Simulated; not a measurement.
SrHfO3, one structure, two calculations

Cell: an entry of the Crystallography Open Database (COD), its atoms then relaxed with PBE in this cell.

Space group Cmcm (No. 63); a = 8.1741, b = 8.1974, c = 8.1797 Å.

| site | Wyckoff | site symmetry | x | y | z |
| --- | --- | --- | --- | --- | --- |
| Sr1 | 4c | m2m | 0.5000 | 0.4885 | 0.2500 |
| Sr3 | 4c | m2m | 0.5000 | 0.9932 | 0.2500 |
| Hf | 8d | -1 | 0.2500 | 0.2500 | 0.0000 |
| O9 | 8g | ..m | 0.2956 | 0.2548 | 0.2500 |
| O13 | 8f | m.. | 0.5000 | 0.7130 | 0.0435 |
| O17 | 8e | 2.. | 0.2904 | 0.0000 | 0.0000 |

One atom of each set is listed; the run and its k-mesh use a cell of 20 atoms with edges of 5.79, 5.79, 8.18 Å.

First run. The numbers come from a DFT calculation (PBE, plane waves and PAW, scalar-relativistic, 420 eV cutoff, Γ-centred 4×4×3 k-points, Fermi–Dirac smearing 0.02 eV).

```
site  V_zz (10²¹ V/m²)     η
 Sr1             -8.84  0.64
 Sr3             -2.82  0.97
  Hf              4.29  0.64
  O9              0.63  0.34
 O13             -1.03  0.69
 O17             -0.71  0.39
```

Second run. The same atoms and settings, except that the functional is r2SCAN and the cutoff is 500 eV.

Question: Given the first result, estimate the second.

Answer: 

| site | V_zz | η | change of V_zz |
| --- | --- | --- | --- |
| Sr1 | -9.21 | 0.64 | -0.37 |
| Sr3 | 2.95 | 0.98 | – |
| Hf | 4.31 | 0.70 | +0.02 |
| O9 | 0.62 | 0.22 | -0.01 |
| O13 | -1.10 | 0.58 | -0.07 |
| O17 | -0.67 | 0.37 | +0.04 |

The largest change of V_zz along a kept axis is on Sr1, from -8.84 to -9.21. In per cent, |V_zz| changes by +4 on Sr, 0 on Hf, -5 to +7 on O (all sites that start above 0.5, bar those whose gradient vanishes or changes sign or whose main axis turns by over 40°). On Sr3 the largest principal value lies along another axis in the second run, so the two V_zz can't be compared directly.

Without spin–orbit coupling the gradients at and beside Hf can be off by some per cent, at some sites by more. The database positions were far from equilibrium, so the relaxed structure may not be the compound's real one.

Of two timed runs behind this (inputs of 20 atoms), the shorter took 63 s of wall time and the longer 2.2 min, on one thread of Intel Xeon Platinum 8488C (Sapphire Rapids). Launch command: `dft run input.yaml --threads 1 --pin off --max-ram 3072MiB --backend cpu --events-out ev --progress --plain --runs-dir out`. The hosts were shared, so the times are rough. The program was a development build.
